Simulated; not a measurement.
**NaCl with a defect (O on a Cl site): a single-point run**

Aim: the field gradients at the nuclei of NaCl with a defect (O on a Cl site), from a sound single-point run.

Program: an electronic-structure code. Level of theory: DFT, PBE, plane-wave PAW, default files, scalar-relativistic. These are calculated values, not measurements.

**1. Starting point**

It takes space group Pm-3m (No. 221, cubic). The conventional cell has a = 8.580 Å, b = 8.580 Å, c = 8.580 Å, α = 90.00°, β = 90.00°, γ = 90.00°. Na (site symmetry 3m) is surrounded by 7 Cl at 2.48 Å and 1 O at 2.48 Å. Na (site symmetry mm2) has 8 Cl at 2.48 Å as nearest neighbours. Na (site symmetry 4mm) has 8 Cl at 2.48 Å as nearest neighbours. Na (site symmetry m-3m) is surrounded by 8 Cl at 2.48 Å. Around O (site symmetry m-3m) lie 8 Na at 2.48 Å. Cl (site symmetry 4mm) is surrounded by 8 Na at 2.48 Å. Around Cl (site symmetry mm2) lie 8 Na at 2.48 Å. Cl (site symmetry 3m) has 8 Na at 2.48 Å as nearest neighbours.

The input asks for a charge of -1 e on the cell.

Structure file:

```xyz
54
Lattice="8.5800 0.0000 0.0000 0.0000 8.5800 0.0000 0.0000 0.0000 8.5800" Properties=species:S:1:pos:R:3 pbc="T T T"
Na    0.0000    0.0000    0.0000
Na    0.0000    0.0000    2.8600
Na    0.0000    0.0000    5.7200
Na    0.0000    2.8600    0.0000
Na    0.0000    2.8600    2.8600
Na    0.0000    2.8600    5.7200
Na    0.0000    5.7200    0.0000
Na    0.0000    5.7200    2.8600
Na    0.0000    5.7200    5.7200
Na    2.8600    0.0000    0.0000
Na    2.8600    0.0000    2.8600
Na    2.8600    0.0000    5.7200
Na    2.8600    2.8600    0.0000
Na    2.8600    2.8600    2.8600
Na    2.8600    2.8600    5.7200
Na    2.8600    5.7200    0.0000
Na    2.8600    5.7200    2.8600
Na    2.8600    5.7200    5.7200
Na    5.7200    0.0000    0.0000
Na    5.7200    0.0000    2.8600
Na    5.7200    0.0000    5.7200
Na    5.7200    2.8600    0.0000
Na    5.7200    2.8600    2.8600
Na    5.7200    2.8600    5.7200
Na    5.7200    5.7200    0.0000
Na    5.7200    5.7200    2.8600
Na    5.7200    5.7200    5.7200
O     1.4300    1.4300    1.4300
Cl    1.4300    1.4300    4.2900
Cl    1.4300    1.4300    7.1500
Cl    1.4300    4.2900    1.4300
Cl    1.4300    4.2900    4.2900
Cl    1.4300    4.2900    7.1500
Cl    1.4300    7.1500    1.4300
Cl    1.4300    7.1500    4.2900
Cl    1.4300    7.1500    7.1500
Cl    4.2900    1.4300    1.4300
Cl    4.2900    1.4300    4.2900
Cl    4.2900    1.4300    7.1500
Cl    4.2900    4.2900    1.4300
Cl    4.2900    4.2900    4.2900
Cl    4.2900    4.2900    7.1500
Cl    4.2900    7.1500    1.4300
Cl    4.2900    7.1500    4.2900
Cl    4.2900    7.1500    7.1500
Cl    7.1500    1.4300    1.4300
Cl    7.1500    1.4300    4.2900
Cl    7.1500    1.4300    7.1500
Cl    7.1500    4.2900    1.4300
Cl    7.1500    4.2900    4.2900
Cl    7.1500    4.2900    7.1500
Cl    7.1500    7.1500    1.4300
Cl    7.1500    7.1500    4.2900
Cl    7.1500    7.1500    7.1500
```

**2. The run**

Contents of input.yaml:

```yaml
crystal:
  lattice:
    - [8.58, 0.0, 0.0]
    - [0.0, 8.58, 0.0]
    - [0.0, 0.0, 8.58]
  atoms:
    - { symbol: Na, position: [0.0, 0.0, 0.0] }
    - { symbol: Na, position: [0.0, 0.0, 0.3333333333] }
    - { symbol: Na, position: [0.0, 0.0, 0.6666666667] }
    - { symbol: Na, position: [0.0, 0.3333333333, 0.0] }
    - { symbol: Na, position: [0.0, 0.3333333333, 0.3333333333] }
    - { symbol: Na, position: [0.0, 0.3333333333, 0.6666666667] }
    - { symbol: Na, position: [0.0, 0.6666666667, 0.0] }
    - { symbol: Na, position: [0.0, 0.6666666667, 0.3333333333] }
    - { symbol: Na, position: [0.0, 0.6666666667, 0.6666666667] }
    - { symbol: Na, position: [0.3333333333, 0.0, 0.0] }
    - { symbol: Na, position: [0.3333333333, 0.0, 0.3333333333] }
    - { symbol: Na, position: [0.3333333333, 0.0, 0.6666666667] }
    - { symbol: Na, position: [0.3333333333, 0.3333333333, 0.0] }
    - { symbol: Na, position: [0.3333333333, 0.3333333333, 0.3333333333] }
    - { symbol: Na, position: [0.3333333333, 0.3333333333, 0.6666666667] }
    - { symbol: Na, position: [0.3333333333, 0.6666666667, 0.0] }
    - { symbol: Na, position: [0.3333333333, 0.6666666667, 0.3333333333] }
    - { symbol: Na, position: [0.3333333333, 0.6666666667, 0.6666666667] }
    - { symbol: Na, position: [0.6666666667, 0.0, 0.0] }
    - { symbol: Na, position: [0.6666666667, 0.0, 0.3333333333] }
    - { symbol: Na, position: [0.6666666667, 0.0, 0.6666666667] }
    - { symbol: Na, position: [0.6666666667, 0.3333333333, 0.0] }
    - { symbol: Na, position: [0.6666666667, 0.3333333333, 0.3333333333] }
    - { symbol: Na, position: [0.6666666667, 0.3333333333, 0.6666666667] }
    - { symbol: Na, position: [0.6666666667, 0.6666666667, 0.0] }
    - { symbol: Na, position: [0.6666666667, 0.6666666667, 0.3333333333] }
    - { symbol: Na, position: [0.6666666667, 0.6666666667, 0.6666666667] }
    - { symbol: O, position: [0.1666666667, 0.1666666667, 0.1666666667] }
    - { symbol: Cl, position: [0.1666666667, 0.1666666667, 0.5] }
    - { symbol: Cl, position: [0.1666666667, 0.1666666667, 0.8333333333] }
    - { symbol: Cl, position: [0.1666666667, 0.5, 0.1666666667] }
    - { symbol: Cl, position: [0.1666666667, 0.5, 0.5] }
    - { symbol: Cl, position: [0.1666666667, 0.5, 0.8333333333] }
    - { symbol: Cl, position: [0.1666666667, 0.8333333333, 0.1666666667] }
    - { symbol: Cl, position: [0.1666666667, 0.8333333333, 0.5] }
    - { symbol: Cl, position: [0.1666666667, 0.8333333333, 0.8333333333] }
    - { symbol: Cl, position: [0.5, 0.1666666667, 0.1666666667] }
    - { symbol: Cl, position: [0.5, 0.1666666667, 0.5] }
    - { symbol: Cl, position: [0.5, 0.1666666667, 0.8333333333] }
    - { symbol: Cl, position: [0.5, 0.5, 0.1666666667] }
    - { symbol: Cl, position: [0.5, 0.5, 0.5] }
    - { symbol: Cl, position: [0.5, 0.5, 0.8333333333] }
    - { symbol: Cl, position: [0.5, 0.8333333333, 0.1666666667] }
    - { symbol: Cl, position: [0.5, 0.8333333333, 0.5] }
    - { symbol: Cl, position: [0.5, 0.8333333333, 0.8333333333] }
    - { symbol: Cl, position: [0.8333333333, 0.1666666667, 0.1666666667] }
    - { symbol: Cl, position: [0.8333333333, 0.1666666667, 0.5] }
    - { symbol: Cl, position: [0.8333333333, 0.1666666667, 0.8333333333] }
    - { symbol: Cl, position: [0.8333333333, 0.5, 0.1666666667] }
    - { symbol: Cl, position: [0.8333333333, 0.5, 0.5] }
    - { symbol: Cl, position: [0.8333333333, 0.5, 0.8333333333] }
    - { symbol: Cl, position: [0.8333333333, 0.8333333333, 0.1666666667] }
    - { symbol: Cl, position: [0.8333333333, 0.8333333333, 0.5] }
    - { symbol: Cl, position: [0.8333333333, 0.8333333333, 0.8333333333] }
total_charge: -1
kpoints:
  mp_grid: { grid: [2, 2, 2] }
scf:
  occupations: { method: fermi_dirac, width: 0.01 }
  max_iter: 60
hamiltonian:
  xc: pbe
  pseudopotentials: { kind: paw }
output:
  forces: true
  stress: true
  populations: true
  efg:
    quadrupole_moments_barn: { Na: 0.104, O: -0.02558, Cl: -0.08112 }
    contact_densities: true
basis:
  ecutwfc: "20 eV"
```

Launch:

```sh
$ dft run input.yaml --threads 1 --pin off --max-ram 3072MiB --backend cpu --events-out ev --progress --plain --runs-dir out
```

Output:

```text
Error: inconsistent input (basis.ecutwfc, kpoints): the smallest per-k basis holds n_pw = 118 plane waves (k-point 1, counted from 0 among those solved) but the deck needs at least 217 band(s) per channel, and no run solves more bands than the smallest per-k basis has plane waves; raise basis.ecutwfc until the smallest per-k basis, which caps the automatic band count, holds at least 217 plane waves
```

It took 0.07 s on 1 thread of Arm Neoverse V1, shared host; peak memory 0.071 GiB.

**3. Diagnosis**

Nothing was computed: the input was turned down at the start. Its message: «inconsistent input (basis.ecutwfc, kpoints): the smallest per-k basis holds n_pw = 118 plane waves (k-point 1, counted from 0 among those solved) but the deck needs at least 217 band(s) per channel ...»

The suspect setting: basis.ecutwfc is 20 eV. With so few plane waves the basis is incomplete by a wide margin. At this value the smallest basis holds 118 plane waves, fewer than the 217 bands to be solved.

Fix: delete basis.ecutwfc (the default then holds).

**4. The mended run**

Other changes include scf.max_iter.

input.yaml, as its differences from that of step 2:

```diff
@@ -65,3 +65,2 @@
   occupations: { method: fermi_dirac, width: 0.01 }
-  max_iter: 60
 hamiltonian:
@@ -76,3 +75 @@
     contact_densities: true
-basis:
-  ecutwfc: "20 eV"
```

Launch:

```sh
$ dft run input.yaml --threads 1 --pin off --max-ram 3072MiB --backend cpu --events-out ev --progress --plain --runs-dir out
```

From the output:

```text
[...]
Basis set: ecut = 420 eV, 12293 PW (Γ), exchange–correlation on 120×120×120 points (8 copies of the dense FFT grid, shifted against one another)
[...]
k-points: 4 of 8
[...]
SCF iter   1: F=—  HF=-68783.936173 eV  |F-HF|=—  |Δ(HF+E_count)|=         —  Δρ=1.41e-2  dr2=2.19e0  ethr=1.77e-3  ⟨swp⟩=8.5  Hψ=4854  notcnv=0  defer=39
preconditioner: auto → Resta (q_TF=auto, 2.561 Å⁻¹)  ε∞=2.8  [insulator: Δε(μ)=3.789 eV  Ē_g=21.511 eV  σ=0.010 eV  W_gap=1.00  n_scr=178 (ndim 8)  ℏωp=28.7 eV  f_vac=0.000  D(μ)=0.00/eV (n_scr^D=0)  ε∞_Penn≈2.8]
SCF iter   2: F=—  HF=-68783.316423 eV  |F-HF|=—  |Δ(HF+E_count)|=   6.20e-1  Δρ=8.92e-3  dr2=3.57e-1  ethr=5.07e-4  ⟨swp⟩=2.5  Hψ=1611  notcnv=0  defer=165
[...]
SCF iter   7: F=—  HF=-68783.172076 eV  |F-HF|=—  |Δ(HF+E_count)|=   2.41e-3  Δρ=1.81e-5  dr2=2.32e-6  ethr=1.56e-8  ⟨swp⟩=2.0  Hψ=1656  notcnv=0  defer=180
SCF iter   8: F=-68783.172076 eV  HF=-68783.172076 eV  |F-HF|=1.28e-8  |Δ(HF+E_count)|=   1.32e-7  Δρ=3.45e-6  dr2=6.00e-8  ethr=2.31e-11  ⟨swp⟩=11.0  Hψ=6693  notcnv=0
[...]
SCF converged after 8 iterations
Free energy (F): -68783.172076 eV
[...]
E sigma→0 (E₀):  -68783.172076 eV
Fermi energy:    13.490314 eV
[...]
  P = ⅓ Tr σ = 61.0559 GPa (610.559 kbar)
[...]
```

Wall time 75 s (1 thread of Arm Neoverse V1, shared host); peak memory 1.2 GiB.

The printed gradients, by site:

```csv
site,atoms,distance from the defect (Å),V_zz (10²¹ V/m²),η,C_Q (MHz)
O,28,0.00,0.00,–,0 (¹⁷O)
Na1,"1, 2, 4, 5, …",2.48,-0.69,0.00,-1.74 (²³Na)
Cl29,"29, 30, 31, 34, …",2.86,-1.65,0.00,3.23 (³⁵Cl)
Cl32,"32, 33, 35, 36, …",4.04,0.63,0.59,-1.24 (³⁵Cl)
Na3,"3, 6, 7, 8, …",4.74,-0.11,0.82,-0.279 (²³Na)
Cl41,"41, 42, 44, 45, …",4.95,-0.13,0.00,0.246 (³⁵Cl)
Na9,"9, 18, 21, 24, …",6.23,-0.008,0.00,-0.021 (²³Na)
Na27,27,7.43,0.00,–,0 (²³Na)
```

Conventions: |V_zz| ≥ |V_yy| ≥ |V_xx|, η = (V_xx − V_yy)/V_zz, C_Q = eQV_zz/h. Q values from Pyykkö, Mol. Phys. 116, 1328 (2018).

**5. Results**

```
                           quantity                     value
                          first try                   refused
                              cause        cutoff far too low
                         second try   converged, 8 SCF cycles
energy (zero set by the potentials)            -68783.1721 eV
                           pressure                 61.06 GPa
                    gap on the mesh                   1.87 eV
                      largest force                1.553 eV/Å
               largest V_zz in size  1.65 × 10²¹ V/m² at Cl29
```

**Reading.** With the input mended the run converges in 8 SCF cycles. The largest force in the second run is 1.553 eV/Å, so the atoms are not at their relaxed places.

The gaps are Kohn-Sham values of a semilocal functional, not quasiparticle or optical gaps. Such gaps usually fall short of the measured ones.
